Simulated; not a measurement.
## Mg2Ge under changes of volume

One of the cells (21.621 Å³/atom); the others are scaled copies at fixed shape and fractional positions:

```
Ge Mg
1.0
     0.00000    3.18900    3.18900
     3.18900    0.00000    3.18900
     3.18900    3.18900    0.00000
Ge Mg
1 2
Direct
  0.00000 0.00000 0.00000
  0.75000 0.75000 0.75000
  0.25000 0.25000 0.25000
```

```yaml
Program: an electronic-structure code
Functional: r2SCAN
Potentials_or_basis: all-electron LAPW, scalar-relativistic
Cutoff: 178 eV (chosen from the basis error)
Basis_error_allowed: 0.002 eV/atom
k_mesh: 7 × 7 × 7
Occupations: fermi-dirac, width 0.05 eV
Spin: no spin polarisation
```

```tsv
volume (Å³/atom)	energy over the lowest point (meV/atom)	pressure (GPa)	gap on the mesh (eV)
20.324	12.18	3.5	0.54
20.756	4.66	2.1	0.55
21.188	?	?	?
21.621	0.00	-0.3	0.58
22.053	2.25	-1.3	0.59
22.486	7.22	-2.3	0.61
22.918	14.58	-3.1	0.62
```

Problem. What does the run at 21.188 Å³/atom give?

Solution. Energy over the lowest point 0.72 meV/atom; pressure 0.8 GPa; gap on the mesh 0.57 eV.

Worked out: A Birch-Murnaghan fit of order 3 (a polynomial in V^(-2/3)) to the other rows has its minimum at 21.50 Å³/atom with B0 = V·E''(V) = 56 GPa and B' = 3.8. It gives 0.70 meV/atom at 21.188 Å³/atom, against the run's 0.72, and -dE/dV = 0.8 GPa, against 0.8. A straight line through the other rows of the gap, of slope 0.684 eV per unit of ln V, gives 0.57 eV, against the run's 0.57.

Energies are extrapolated to zero smearing.

Caveats: an odd mesh through Γ misses points on the zone boundary, where band edges often lie. Spin-orbit coupling on Ge is left out.

Time and hardware: 7 timed runs behind this (r2SCAN single point; inputs of 3 atoms) took 1.9 to 2.3 s of wall time each (median 2.1 s), on 2 threads of Intel Xeon 6975P-C (Granite Rapids). Launch command: `dft run input.yaml --threads 2 --pin off --max-ram 6144MiB --backend cpu --events-out ev --progress --plain --runs-dir out`. The hosts were shared, and the program was a development build.
